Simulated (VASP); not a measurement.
Set up this calculation in VASP 6.6.1, as the native input.

```
Task                   : electric field gradients
Functional             : PBE
Potentials or basis    : VASP PAW PBE potentials, release 64 (Sc_sv, As)
Cutoff                 : 520 eV
k mesh                 : 4 × 4 × 4
Occupations            : fermi-dirac, width 0.05 eV
Spin                   : no spin polarisation
Dipole correction      : no
Further INCAR settings : LREAL = Auto; ALGO = Fast; EDIFF = 1e-08; NBANDS = 78
```

The structure of ScAs lies in POSCAR:

```
ScAs
1.0
    0.0000000000      5.4640000000      5.4640000000
    5.4640000000      0.0000000000      5.4640000000
    5.4640000000      5.4640000000      0.0000000000
Sc As
8 8
Direct
    0.0000000000      0.0000000000      0.0000000000
    0.0000000000      0.0000000000      0.5000000000
    0.0000000000      0.5000000000      0.0000000000
    0.0000000000      0.5000000000      0.5000000000
    0.5000000000      0.0000000000      0.0000000000
    0.5000000000      0.0000000000      0.5000000000
    0.5000000000      0.5000000000      0.0000000000
    0.5000000000      0.5000000000      0.5000000000
    0.2500000000      0.2500000000      0.2500000000
    0.2500000000      0.2500000000      0.7500000000
    0.2500000000      0.7500000000      0.2500000000
    0.2500000000      0.7500000000      0.7500000000
    0.7500000000      0.2500000000      0.2500000000
    0.7500000000      0.2500000000      0.7500000000
    0.7500000000      0.7500000000      0.2500000000
    0.7500000000      0.7500000000      0.7500000000
```

The cell comes from a database or a generator and needn't be the stable form of this composition.

One way to write it, as run:

INCAR

```
SYSTEM = ScAs
PREC = Accurate
ENCUT = 520
EDIFF = 1E-8
ISMEAR = -1
SIGMA = 0.05
LREAL = Auto
LASPH = .True.
NELM = 60
ALGO = Fast
ISIF = 2
LWAVE = .False.
LCHARG = .False.
GGA = PE
LEFG = .True.
NBANDS = 78
```

KPOINTS

```
regular mesh
0
Gamma
  4 4 4
  0 0 0
```

Potentials or basis: VASP PAW PBE potentials, release 64 (Sc_sv, As).

Command:

```sh
$ cat potpaw_PBE.64/Sc_sv/POTCAR potpaw_PBE.64/As/POTCAR > POTCAR
$ mpirun -np 1 vasp_std > vasp.out
```

Results of the run:

```json
{
  "Pressure": "1.2 GPa",
  "Band gap on the k mesh": "none (metal or under the smearing width)"
}
```

Run time: 21 min on 1 thread of AMD EPYC 7R43 64-Core Processor (Zen 3), with other jobs on the host, peak memory 0.5 GiB.
